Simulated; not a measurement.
# Cu3Pt (Pm-3m): notebook

One crystal, Cu3Pt, is run at these levels: r2SCAN; tasks: single point, equation of state.

Program: an electronic-structure code. These are calculated values, not measurements. Logs are shortened: lines on timing, memory, paths and dates and some standing lists are left out, and cuts for length are marked.

## Step 1: Starting point

The structure is cubic, space group Pm-3m (No. 221). Conventional cell: a = 3.710 Å, b = 3.710 Å, c = 3.710 Å, α = 90.00°, β = 90.00°, γ = 90.00°. Pt (site symmetry m-3m) has 12 Cu at 2.62 Å as nearest neighbours. Cu (site symmetry 4/mmm) is surrounded by 4 Pt at 2.62 Å and 8 Cu at 2.62 Å.

## Step 2: Single point, r2SCAN, 12.00 Å³/atom (volume scaled by 0.94)

File input.yaml:

```yaml
crystal:
  lattice:
    - [3.6342644633, 0.0, 0.0]
    - [0.0, 3.6342644633, 0.0]
    - [0.0, 0.0, 3.6342644633]
  atoms:
    - { symbol: Pt, position: [0.0, 0.0, 0.0] }
    - { symbol: Cu, position: [0.5, 0.5, 0.0] }
    - { symbol: Cu, position: [0.5, 0.0, 0.5] }
    - { symbol: Cu, position: [0.0, 0.5, 0.5] }
hamiltonian:
  xc: r2scan
  pseudopotentials: { kind: paw }
kpoints:
  mp_grid: { grid: [7, 7, 7] }
scf:
  occupations: { method: fermi_dirac, width: 0.05 }
output:
  forces: true
  stress: true
  eigenvalues: true
```

Potentials or basis: built-in PAW.

On the command line:

```
dft run input.yaml --threads 2 --pin off --max-ram 5632MiB --backend cpu --events-out ev --progress --plain --runs-dir out
```

The log of the run:

```text
Warning: RAYON_NUM_THREADS=2 ignored (pool sized by the plan → 2); use --threads N
Engine: dft, x86_64-unknown-linux-gnu
Pseudopotentials: kind: paw
Pseudopotential: Pt, paw, valence charge 18, recommended cutoff 500 eV (meta_gga), Pt.paw
Pseudopotential: Cu, paw, valence charge 19, recommended cutoff 500 eV (meta_gga), Cu.paw
Functional definition: r2SCAN
  parameter k0 = 0.174
  parameter k1 = 0.065
  parameter a1 = 4.9479
  exchange = r2scan_x(k0 = k0, k1 = k1, a1 = a1)
  correlation = r2scan_c
Crystal: 4 atoms, lattice volume = 48.001 Å³
Basis set: ecut = 500 eV, 1213 PW (Γ), exchange–correlation on 108×108×108 points (64 copies of the dense FFT grid, shifted against one another)
Bands: 45, of which v1, the nominal top of the filled ones, is band 38 counted from 1 (37 counted from 0)
Symmetry: 48 space group operations
Space group: Pm-3m (ITA 221), of the structure as read, at distance tolerance 3.6e-5 Å
k-points: 20 of 343
Non-local potential: Pt, projectors of the file, l = 0: 3, l = 1: 2, l = 2: 2, l = 3: 1
Non-local potential: Cu, projectors of the file, l = 0: 3, l = 1: 2, l = 2: 3, l = 3: 1
PAW form: soft (Blöchl's): semilocal exchange-correlation on the pseudo side does not see the compensation charge
PAW frozen core: Pt, regenerated for the run's functional (the file was generated under x = pbe(κ = 0.804, μ = 0.2195149727645171), c = pbe(β = 0.06672455060314922))
PAW frozen core: Cu, regenerated for the run's functional (the file was generated under x = pbe(κ = 0.804, μ = 0.2195149727645171), c = pbe(β = 0.06672455060314922))
PAW one-centre angular grid: Pt, 590 points (default); XC on 160 Gauss nodes
PAW one-centre angular grid: Cu, 590 points (default); XC on 160 Gauss nodes
Initial density: superposition of atomic densities (neutral atoms: chi_scale 0, normalization atom), corrected by the library's trained network
Initial wavefunctions: pseudopotential atomic-orbital guess
Functional: x = r2scan, c = r2scan; τ floored in thin density (d = 2e-4 eV/Å³)
SCF iter   1: F=—  HF=-32431.134649 eV  |F-HF|=—  |Δ(HF+E_count)|=         —  Δρ=3.73e-2  dr2=3.71e-1  dr2_τ=1.40e-2  ethr=1.77e-3  ⟨swp⟩=6.0  Hψ=3038  notcnv=0  defer=4
preconditioner: auto → Kerker (q_TF=auto, 2.939 Å⁻¹)  [metal: Δε(μ)=0.014 eV  Ē_g=10.874 eV  σ=0.050 eV  W_gap=0.07  n_scr=18 (ndim 8)  ℏωp=35.1 eV  f_vac=0.000  D(μ)=2.35/eV (n_scr^D=18)]
SCF iter   2: F=—  HF=-32431.104766 eV  |F-HF|=—  |Δ(HF+E_count)|=   2.99e-2  Δρ=1.46e-2  dr2=8.13e-2  dr2_τ=5.17e-3  ethr=4.95e-4  ⟨swp⟩=2.0  Hψ=1544  notcnv=0  defer=38
SCF iter   3: F=—  HF=-32431.080077 eV  |F-HF|=—  |Δ(HF+E_count)|=   2.47e-2  Δρ=1.13e-2  dr2=3.80e-2  dr2_τ=1.79e-3  ethr=1.08e-4  ⟨swp⟩=2.0  Hψ=1562  notcnv=0  defer=38
SCF iter   4: F=—  HF=-32431.074389 eV  |F-HF|=—  |Δ(HF+E_count)|=   5.69e-3  Δρ=4.24e-3  dr2=5.97e-3  dr2_τ=1.43e-4  ethr=5.07e-5  ⟨swp⟩=1.1  Hψ=983  notcnv=0  defer=38
SCF iter   5: F=—  HF=-32431.073526 eV  |F-HF|=—  |Δ(HF+E_count)|=   8.63e-4  Δρ=9.12e-4  dr2=3.51e-4  dr2_τ=1.10e-5  ethr=7.97e-6  ⟨swp⟩=2.1  Hψ=1114  notcnv=0  defer=38
SCF iter   6: F=—  HF=-32431.073869 eV  |F-HF|=—  |Δ(HF+E_count)|=   3.43e-4  Δρ=2.68e-4  dr2=2.70e-5  dr2_τ=4.17e-6  ethr=4.69e-7  ⟨swp⟩=2.0  Hψ=1329  notcnv=0  defer=38
SCF iter   7: F=—  HF=-32431.073892 eV  |F-HF|=—  |Δ(HF+E_count)|=   2.34e-5  Δρ=8.92e-5  dr2=5.64e-6  dr2_τ=2.83e-7  ethr=3.60e-8  ⟨swp⟩=2.0  Hψ=1338  notcnv=0  defer=38
SCF iter   8: F=—  HF=-32431.073894 eV  |F-HF|=—  |Δ(HF+E_count)|=   1.80e-6  Δρ=1.85e-5  dr2=2.07e-7  dr2_τ=1.63e-8  ethr=7.52e-9  ⟨swp⟩=2.0  Hψ=1280  notcnv=0  defer=38
SCF iter   9: F=-32431.073894 eV  HF=-32431.073894 eV  |F-HF|=2.05e-8  |Δ(HF+E_count)|=   1.70e-7  Δρ=7.32e-6  dr2=3.26e-8  dr2_τ=5.10e-10  ethr=1.33e-10  ⟨swp⟩=8.2  Hψ=3675  notcnv=0
SCF 1 converged in 9 iterations: F = -32431.073894 eV  dr2 = 3.26e-8
SCF converged after 9 iterations
Free energy (F): -32431.073894 eV
Harris-Foulkes:  -32431.073894 eV  (|F-HF|=2.05e-8)
Internal energy: -32431.056499 eV  (E = F + TS)
E sigma→0 (E₀):  -32431.065197 eV
Entropy (-TS):   -0.017395 eV (-4.349 meV/atom)
Fermi energy:    19.480959 eV
--- Per-component energies (eV) ---
  E_band       = -1188.979174
  E_kinetic    = 1542.512576
  E_local      = -13453.631880  (includes V_loc(G=0)·N_el)
  E_nonlocal   = 1392.529088
  E_hartree    = 5886.490927
  E_xc         = -503.749715
  E_vxc        = -714.668005  (∫ρ·V_xc dr)
  E_paw        = -14517.688501  (= ΣΔE_a)
  E_vpaw       = -1777.291249  (= ΣTr[D̂ρ^β])
  E_aug_tail   = 0.000585  (compensation charges beyond the density's cutoff)
  E_vtau       = 48.587685  (kinetic-family band-sum trace: ∫τ·v_τ [+ j·A + Jᵃ·Aᵃ] dr)
  E_ewald      = -12776.384762
  E_core_change = -1.134818  (= ΣΔE_core)
  E_smearing   = -0.017395  (= −TS)
  E_closure    = 0.000000  (closes the sum)
  Σ components = -32431.073894   (vs F -32431.073894, Δ=0.00e0)
--- Forces (eV/Å), atoms counted from 1 ---
  atom   1  Pt    -0.00000000     0.00000000    -0.00000000
  atom   2  Cu     0.00000000    -0.00000000     0.00000000
  atom   3  Cu     0.00000000    -0.00000000     0.00000000
  atom   4  Cu     0.00000000     0.00000000    -0.00000000
  max |Σ_I F_I| component: 3.49e-28 eV/Å
--- Stress (GPa, compression-positive) ---
        8.931753      -0.000000       0.000000
        0.000000       8.931753      -0.000000
       -0.000000       0.000000       8.931753
  P = ⅓ Tr σ = 8.9318 GPa (89.318 kbar)
--- Band table (eV; the first three rows and the last of 20) ---
  k-point 0: bands = ["-96.7024", "-96.6896", "-96.6896", "-80.6372", "-52.5637", "-52.5637", "-52.5637", "-52.5158", "-52.5158", "-52.5158", "-52.4936", "-52.4936", "-52.4936", "-34.2875", "-34.2875", "-34.2875", "9.4083", "13.3376", "13.3376", "14.3075", "14.3075", "14.3075", "14.5982", "16.4766", "16.4766", "16.4766", "17.4540", "17.4540", "17.9327", "18.1206", "18.1206", "18.1206", "18.6873", "18.6873", "19.3609", "19.3609", "19.3609", "21.3927", "21.3927", "21.3927", "27.3201", "29.4168", "29.4168", "31.9998", "31.9998"]
  k-point 1: bands = ["-96.7019", "-96.6902", "-96.6896", "-80.6372", "-52.5618", "-52.5618", "-52.5603", "-52.5163", "-52.5163", "-52.5159", "-52.4971", "-52.4950", "-52.4950", "-34.2899", "-34.2875", "-34.2875", "9.6865", "13.4666", "13.4687", "14.3895", "14.4062", "14.4062", "14.6733", "16.3817", "16.5479", "16.5479", "17.3758", "17.4800", "17.8190", "17.8190", "17.8602", "18.1208", "18.5004", "18.5903", "18.7909", "18.7909", "19.3504", "20.2577", "22.3320", "22.3320", "27.8434", "29.1272", "30.4897", "31.8508", "31.8508"]
  k-point 2: bands = ["-96.7003", "-96.6917", "-96.6896", "-80.6371", "-52.5569", "-52.5569", "-52.5509", "-52.5180", "-52.5180", "-52.5161", "-52.5069", "-52.4981", "-52.4981", "-34.2954", "-34.2876", "-34.2876", "10.4807", "13.6330", "13.7940", "14.6112", "14.6968", "14.6968", "14.9145", "16.1301", "16.7563", "16.7563", "17.0242", "17.0242", "17.1660", "17.5308", "17.6495", "17.8233", "18.1212", "18.1336", "18.1336", "18.3840", "18.6312", "19.3282", "24.0568", "24.0568", "28.1932", "28.5361", "30.4080", "30.4080", "31.2636"]
  k-point 19: bands = ["-96.6943", "-96.6936", "-96.6936", "-80.6368", "-52.5875", "-52.5499", "-52.5497", "-52.5497", "-52.5041", "-52.5041", "-52.4930", "-52.4930", "-52.4928", "-34.2962", "-34.2959", "-34.2959", "13.2812", "13.3966", "13.3966", "14.1614", "16.0757", "16.0757", "16.3419", "16.4736", "16.4736", "16.4911", "16.4911", "16.5648", "17.4619", "17.5156", "17.5156", "17.9700", "18.0759", "18.3526", "18.3526", "18.6023", "18.6023", "19.7065", "19.9018", "19.9018", "24.1984", "25.7853", "25.7853", "26.5217", "38.6735"]
```

Wall time 6.3 s (2 threads of Intel Xeon at 2.50GHz (Skylake/Cascade Lake), shared host); peak memory 0.46 GiB.

Results:

```yaml
Free_energy: -32431.0739 eV
Pressure: 8.9 GPa
Band_gap_on_the_k_mesh: none (metal or under the smearing width)
```

Caveat: the PAW data sets come from PBE, with cores solved anew for the run's functional, which leaves a small shift of forces and pressure.

## Step 3: Single point, r2SCAN, 12.26 Å³/atom (volume scaled by 0.96)

input.yaml, as its differences from that of step 2:

```diff
@@ -2,5 +2,5 @@
   lattice:
-    - [3.6342644633, 0.0, 0.0]
-    - [0.0, 3.6342644633, 0.0]
-    - [0.0, 0.0, 3.6342644633]
+    - [3.6598587183, 0.0, 0.0]
+    - [0.0, 3.6598587183, 0.0]
+    - [0.0, 0.0, 3.6598587183]
   atoms:
@@ -21 +21,5 @@
   eigenvalues: true
+  write_density: true
+  write_potential: true
+  elf: true
+  volumetric_format: npy
```

Potentials or basis: built-in PAW.

On the command line:

```
dft run input.yaml --threads 2 --pin off --max-ram 5632MiB --backend cpu --events-out ev --progress --plain --runs-dir out
```

It took 8.6 s on 2 threads of Intel Xeon at 2.50GHz (Skylake/Cascade Lake), shared host; peak memory 0.48 GiB.

It converged, with:

| Item | Value |
| --- | --- |
| Free energy | -32431.1156 eV |
| Pressure | 4.3 GPa |
| Band gap on the k mesh | none (metal or under the smearing width) |

Caveat: the PAW data sets come from PBE, with cores solved anew for the run's functional, which leaves a small shift of forces and pressure.

## Step 4: Single point, r2SCAN, 12.51 Å³/atom (volume scaled by 0.98)

input.yaml, as its differences from that of step 3:

```diff
@@ -2,5 +2,5 @@
   lattice:
-    - [3.6598587183, 0.0, 0.0]
-    - [0.0, 3.6598587183, 0.0]
-    - [0.0, 0.0, 3.6598587183]
+    - [3.6850999209, 0.0, 0.0]
+    - [0.0, 3.6850999209, 0.0]
+    - [0.0, 0.0, 3.6850999209]
   atoms:
@@ -21,5 +21 @@
   eigenvalues: true
-  write_density: true
-  write_potential: true
-  elf: true
-  volumetric_format: npy
```

On the command line:

```
dft run input.yaml --threads 2 --pin off --max-ram 5632MiB --backend cpu --events-out ev --progress --plain --runs-dir out
```

It took 6.6 s on 2 threads of Intel Xeon at 2.50GHz (Skylake/Cascade Lake), shared host; peak memory 0.47 GiB.

It converged, with:

| Item | Value |
| --- | --- |
| Free energy | -32431.1292 eV |
| Pressure | 0.1 GPa |
| Band gap on the k mesh | none (metal or under the smearing width) |

Caveat: the PAW data sets come from PBE, with cores solved anew for the run's functional, which leaves a small shift of forces and pressure.

## Step 5: Single point, r2SCAN, 12.77 Å³/atom

input.yaml, as its differences from that of step 4:

```diff
@@ -2,5 +2,5 @@
   lattice:
-    - [3.6850999209, 0.0, 0.0]
-    - [0.0, 3.6850999209, 0.0]
-    - [0.0, 0.0, 3.6850999209]
+    - [3.71, 0.0, 0.0]
+    - [0.0, 3.71, 0.0]
+    - [0.0, 0.0, 3.71]
   atoms:
@@ -21 +21,5 @@
   eigenvalues: true
+  write_density: true
+  write_potential: true
+  elf: true
+  volumetric_format: npy
```

On the command line:

```
dft run input.yaml --threads 2 --pin off --max-ram 5632MiB --backend cpu --events-out ev --progress --plain --runs-dir out
```

It took 8.4 s on 2 threads of Intel Xeon at 2.50GHz (Skylake/Cascade Lake), shared host; peak memory 0.51 GiB.

The run converged. Its results:

```yaml
Free_energy: -32431.1181 eV
Pressure: -3.5 GPa
Band_gap_on_the_k_mesh: none (metal or under the smearing width)
```

Caveat: the PAW data sets come from PBE, with cores solved anew for the run's functional, which leaves a small shift of forces and pressure.

## Step 6: Single point, r2SCAN, 13.02 Å³/atom (volume scaled by 1.02)

input.yaml, as its differences from that of step 5:

```diff
@@ -2,5 +2,5 @@
   lattice:
-    - [3.71, 0.0, 0.0]
-    - [0.0, 3.71, 0.0]
-    - [0.0, 0.0, 3.71]
+    - [3.7345702525, 0.0, 0.0]
+    - [0.0, 3.7345702525, 0.0]
+    - [0.0, 0.0, 3.7345702525]
   atoms:
@@ -21,5 +21 @@
   eigenvalues: true
-  write_density: true
-  write_potential: true
-  elf: true
-  volumetric_format: npy
```

Potentials or basis: built-in PAW.

On the command line:

```
dft run input.yaml --threads 2 --pin off --max-ram 5632MiB --backend cpu --events-out ev --progress --plain --runs-dir out
```

It took 7 s on 2 threads of Intel Xeon at 2.50GHz (Skylake/Cascade Lake), shared host; peak memory 0.51 GiB.

Results (log left out):

| Property | Result |
| --- | --- |
| Free energy | -32431.0853 eV |
| Pressure | -6.7 GPa |
| Band gap on the k mesh | none (metal or under the smearing width) |

Caveat: the PAW data sets come from PBE, with cores solved anew for the run's functional, which leaves a small shift of forces and pressure.

## Step 7: Single point, r2SCAN, 13.28 Å³/atom (volume scaled by 1.04)

input.yaml, as its differences from that of step 6:

```diff
@@ -2,5 +2,5 @@
   lattice:
-    - [3.7345702525, 0.0, 0.0]
-    - [0.0, 3.7345702525, 0.0]
-    - [0.0, 0.0, 3.7345702525]
+    - [3.7588213882, 0.0, 0.0]
+    - [0.0, 3.7588213882, 0.0]
+    - [0.0, 0.0, 3.7588213882]
   atoms:
@@ -21 +21,5 @@
   eigenvalues: true
+  write_density: true
+  write_potential: true
+  elf: true
+  volumetric_format: npy
```

On the command line:

```
dft run input.yaml --threads 2 --pin off --max-ram 5632MiB --backend cpu --events-out ev --progress --plain --runs-dir out
```

Wall time 8.4 s (2 threads of Intel Xeon at 2.50GHz (Skylake/Cascade Lake), shared host); peak memory 0.51 GiB.

Results (log left out):

```yaml
Free_energy: -32431.0332 eV
Pressure: -9.6 GPa
Band_gap_on_the_k_mesh: none (metal or under the smearing width)
```

Caveat: the PAW data sets come from PBE, with cores solved anew for the run's functional, which leaves a small shift of forces and pressure.

## Step 8: Single point, r2SCAN, 13.53 Å³/atom (volume scaled by 1.06)

input.yaml, as its differences from that of step 7:

```diff
@@ -2,5 +2,5 @@
   lattice:
-    - [3.7588213882, 0.0, 0.0]
-    - [0.0, 3.7588213882, 0.0]
-    - [0.0, 0.0, 3.7588213882]
+    - [3.7827635712, 0.0, 0.0]
+    - [0.0, 3.7827635712, 0.0]
+    - [0.0, 0.0, 3.7827635712]
   atoms:
@@ -21,5 +21 @@
   eigenvalues: true
-  write_density: true
-  write_potential: true
-  elf: true
-  volumetric_format: npy
```

On the command line:

```
dft run input.yaml --threads 2 --pin off --max-ram 5632MiB --backend cpu --events-out ev --progress --plain --runs-dir out
```

Run time: 7.3 s. Hardware: 2 threads of Intel Xeon at 2.50GHz (Skylake/Cascade Lake), shared host; peak memory 0.51 GiB.

The run converged. Its results:

- Free energy: -32430.9642 eV
- Pressure: -12.0 GPa
- Band gap on the k mesh: none (metal or under the smearing width)

Caveat: the PAW data sets come from PBE, with cores solved anew for the run's functional, which leaves a small shift of forces and pressure.

## Step 9: Equation of state, r2SCAN

Potentials or basis: built-in PAW.

This step only gathers the single runs of the series.

What came out:

```
Equilibrium volume                      : 12.52 Å³/atom
Bulk modulus                            : 189 GPa
Pressure derivative of the bulk modulus : 5.2
```

Energy against volume, from the lowest point:
| volume (Å³/atom) | energy (meV/atom) |
| --- | --- |
| 12.000 | 13.84 |
| 12.256 | 3.41 |
| 12.511 | 0.00 |
| 12.766 | 2.77 |
| 13.022 | 10.99 |
| 13.277 | 24.01 |
| 13.532 | 41.25 |

Caveat: the PAW data sets were made with another functional, which shifts forces and pressure a little.
